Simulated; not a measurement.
# SrGaGeH: settings compared

Launch command:

```bash
dft run input.yaml --threads 1 --pin off --max-ram 2560MiB --backend cpu --events-out ev --progress --plain --runs-dir out
```

input.yaml:

```yaml
crystal:
  lattice:
    - [2.147526, 3.719622, 0.0]
    - [-2.147526, 3.719622, 0.0]
    - [0.0, 0.0, 5.073682]
  atoms:
    - { symbol: H, position: [0.6667, 0.6666, 0.9067] }
    - { symbol: Ge, position: [0.3333, 0.3334, 0.4352] }
    - { symbol: Sr, position: [0.0, 0.0, 0.0] }
    - { symbol: Ga, position: [0.6667, 0.6666, 0.5567] }
  symmetry: { tolerance: 0.0003 }
kpoints:
  mp_grid: { grid: [5, 5, 4], shift: [0, 0, 0] }
magnetization:
  spin_polarized: false
scf:
  occupations: { method: cold, width: 0.0501 }
hamiltonian:
  pseudopotentials: { kind: paw }
  xc: pbe
basis:
  ecutwfc: 420
output:
  forces: true
  stress: true
  eigenvalues: true
  write_density: true
  write_potential: true
  elf: true
  volumetric_format: npy
relax:
  max_steps: 40
  cell: {}
```

Origin of the cell: a database entry, scaled a little.

Output of this run (shortened):

```
Warning: the atoms were moved onto the symmetric positions of the space group found under crystal.symmetry.tolerance 3.0e-4 (fractional; no operation is sought that the atoms, as they stand i […]
Pseudopotentials: kind: paw
Pseudopotential: H, paw, valence charge 1, recommended cutoff 420 eV (normal), H.paw
Pseudopotential: Ge, paw, valence charge 14, recommended cutoff 420 eV (normal), Ge.paw
Pseudopotential: Sr, paw, valence charge 10, recommended cutoff 420 eV (normal), Sr.paw
Pseudopotential: Ga, paw, valence charge 13, recommended cutoff 420 eV (normal), Ga.paw
Functional definition: PBE
  exchange = pbe_x(kappa = kappa, mu = beta*pi^2/3)
  correlation = pbe_c(beta = beta)
Crystal: 4 atoms, lattice volume = 81.057 Å³
Basis set: ecut = 420 eV, 1583 PW (Γ), exchange–correlation on 60×60×72 points (8 copies of the dense FFT grid, shifted against one another)
Bands: 23, of which v1, the nominal top of the filled ones, is band 19 counted from 1 (18 counted from 0)
[… 11 lines left out …]
Initial density: superposition of atomic densities (neutral atoms: chi_scale 0, normalization atom), corrected by the library's trained network
Functional: x = pbe(κ = 0.804, μ = 0.219515), c = pbe(β = 0.066725)
SCF iter   1: F=—  HF=-11639.970799 eV  Δρ=1.85e-3  dr2=3.26e-3
SCF iter   2: F=—  HF=-11639.970977 eV  S|Δr|=   4.51e-4  Δρ=1.09e-3  dr2=1.20e-3
SCF iter   3: F=—  HF=-11639.970846 eV  S|Δr|=   2.51e-4  Δρ=4.78e-4  dr2=1.73e-4
SCF iter   4: F=—  HF=-11639.970825 eV  S|Δr|=   1.35e-4  Δρ=1.40e-4  dr2=2.96e-5
SCF iter   5: F=—  HF=-11639.970825 eV  S|Δr|=   5.35e-5  Δρ=5.61e-5  dr2=3.41e-6
SCF iter   6: F=—  HF=-11639.970829 eV  S|Δr|=   5.99e-6  Δρ=2.71e-5  dr2=6.11e-7
SCF iter   7: F=-11639.970828 eV  HF=-11639.970828 eV  S|Δr|=   1.13e-6  Δρ=8.08e-6  dr2=4.40e-8
SCF iter   8: F=—  HF=-11639.971478 eV  Δρ=2.17e-6  dr2=6.19e-9
SCF iter   9: F=-11639.971478 eV  HF=-11639.971478 eV  S|Δr|=   4.46e-9  Δρ=7.92e-7  dr2=4.39e-10
relax step   1: F+E_penalty+E_count = -11639.971479 eV  Δ(F+E_penalty+E_count) = +0.000e0 eV  max|allowed force component| = 5.514e-2 eV/Å  Δτ_max = 0.0000 Å  P = -1.498 GPa  Ω = 81.057 Å³  ( […]
relax step   2: F+E_penalty+E_count = -11639.960572 eV  Δ(F+E_penalty+E_count) = +1.091e-2 eV  max|allowed force component| = 3.204e-1 eV/Å  Δτ_max = 0.0758 Å  P = +1.251 GPa  Ω = 76.310 Å³ […]
relax step   3: F+E_penalty+E_count = -11639.981452 eV  Δ(F+E_penalty+E_count) = -9.973e-3 eV  max|allowed force component| = 2.149e-1 eV/Å  Δτ_max = 0.0229 Å  P = -0.148 GPa  Ω = 78.735 Å³ […]
relax step   4: F+E_penalty+E_count = -11639.984257 eV  Δ(F+E_penalty+E_count) = -2.805e-3 eV  max|allowed force component| = 6.514e-2 eV/Å  Δτ_max = 0.0243 Å  P = -0.142 GPa  Ω = 78.581 Å³ […]
relax step   5: F+E_penalty+E_count = -11639.983673 eV  Δ(F+E_penalty+E_count) = +5.837e-4 eV  max|allowed force component| = 7.279e-2 eV/Å  Δτ_max = 0.0279 Å  P = +0.107 GPa  Ω = 78.007 Å³ […]
relax step   6: F+E_penalty+E_count = -11639.985144 eV  Δ(F+E_penalty+E_count) = -8.875e-4 eV  max|allowed force component| = 1.798e-2 eV/Å  Δτ_max = 0.0130 Å  P = -0.036 GPa  Ω = 78.359 Å³ […]
relax step   7: F+E_penalty+E_count = -11639.985235 eV  Δ(F+E_penalty+E_count) = -9.076e-5 eV  max|allowed force component| = 1.478e-3 eV/Å  Δτ_max = 0.0039 Å  P = +0.004 GPa  Ω = 78.302 Å³ […]
relax step   8: F+E_penalty+E_count = -11639.984475 eV  Δ(F+E_penalty+E_count) = +7.596e-4 eV  max|allowed force component| = 1.243e-3 eV/Å  Δτ_max = 0.0000 Å  P = +0.002 GPa  Ω = 78.302 Å³  stress off target by 8.12e-3 GPa […]
SCF 8 converged in 6 iterations: F = -11639.984475 eV  dr2 = 1.78e-11
basis re-selected at this cell: Δ(F+E_penalty+E_count) = +7.596e-4 eV, ΔP = -0.002 GPa vs the last step (what re-selecting the basis moved, of the pressure what is left beyond the Pulay corre […]
SCF converged after 6 iterations
Stability not checked: this state was not tested for a lower state beside it, because cold or Methfessel-Paxton smearing, or corrected tetrahedra, fill the levels in a way that the test cannot read (fill_not_monotonic; […]
Free energy (F): -11639.984475 eV
F+E_penalty+E_count: -11639.984475 eV  (lagrangian_ev)
Harris-Foulkes:  -11639.984475 eV  (|F-HF|=1.09e-11)
Internal energy: -11639.984475 eV  (E = F + TS)
E sigma→0 (E₀):  -11639.984475 eV
Fermi energy:    8.684705 eV
--- Per-component energies (eV) ---
  E_band       = -283.008393
  E_kinetic    = 486.231952
  E_local      = -5333.403428  (includes V_loc(G=0)·N_el)
  E_nonlocal   = 1044.796607
  E_hartree    = 2290.251384
  E_xc         = -327.681808
  E_vxc        = -297.287676  (∫ρ·V_xc dr)
  E_paw        = -6702.823766  (= ΣΔE_a)
  E_vpaw       = -763.847519  (= ΣTr[D̂ρ^β])
  E_aug_tail   = -0.000997  (compensation charges beyond the density's cutoff)
  E_ewald      = -3097.354419
  E_smearing   = 0.000000  (= −TS)
  E_count      = -0.000001  (occupations off the electron count; not in F)
  Σ components = -11639.984475   (vs F -11639.984475, Δ=0.00e0)
--- Forces (eV/Å), atoms counted from 1 ---
  atom   1  H      0.000000     0.000000     0.000635
  atom   2  Ge     0.000000    -0.000000    -0.000419
  atom   3  Sr     0.000000     0.000000     0.001028
  atom   4  Ga    -0.000000    -0.000000    -0.001243
  max |Σ_I F_I| component: 5.67e-8 eV/Å
--- Stress (GPa, compression-positive) ---
        0.006785       0.000000       0.000000
        0.000000       0.006785       0.000000
        0.000000       0.000000      -0.008123
  P = ⅓ Tr σ = 0.0018 GPa (0.018 kbar)
--- Relaxed structure (7 steps of the walk, 5 accepted, 1 SCFs on fresh bases) ---
  F+E_penalty+E_count = -11639.984475 eV   max|allowed force component| = 1.243e-3 eV/Å   (the final SCF, on the basis selected at the relaxed cell)
  beside F it holds: electron-count term
  cell:  # Å, volume = 78.3016 Å³
    - [2.129359, 3.688157, -2.058e-18]
    - [-2.129359, 3.688157, 2.058e-18]
    - [-4.863e-18, 0.0, 4.985196]
  atoms:
    - { symbol: H, position: [0.666667, 0.666667, 0.908893] }
    - { symbol: Ge, position: [0.333333, 0.333333, 0.433942] }
    - { symbol: Sr, position: [-5.092e-17, 3.705e-17, -0.000950] }
    - { symbol: Ga, position: [0.666667, 0.666667, 0.556715] }
```

The same input was run again with these changes:

1. `basis.ecutrho_ratio` default → 4; `scf.initial_density.chi_scale` default → 0.0
2. `scf.lower_state_search` default → "off"
3. `scf.initial_density.chi_scale` default → 0.3; `scf.mixing.preconditioner` default → local_kerker
4. `hamiltonian.hubbard` default → { sites: [{ species: Ge, l: f, u_eff: 30.0 }] }; `scf.max_iter` default → 50

| run | end | SCF iterations | volume (Å³/atom) | max force component (eV/Å) | moment (μB) | ΔE(σ→0) (meV/atom) |
| --- | --- | --- | --- | --- | --- | --- |
| base | converged | 59 | 19.58 | 0.001 | – | 0 |
| 1 | converged | 61 | 19.58 | 0.001 | – | 0.00 |
| 2 | converged | 59 | 19.58 | 0.001 | – | 0.00 |
| 3 | converged | 62 | 19.58 | 0.001 | – | 0.00 |
| 4 | input refused | 0 | – | – | – | – |

Energies are compared only where functional, datasets, charge and starting cell are the same.

Caveats of the base run: the relaxation held the start's symmetry, so the end may be a saddle point.

The base run took 34 s on 1 thread of Arm Neoverse V2, with other jobs on the host, peak memory 0.38 GiB, from the program's own first density.
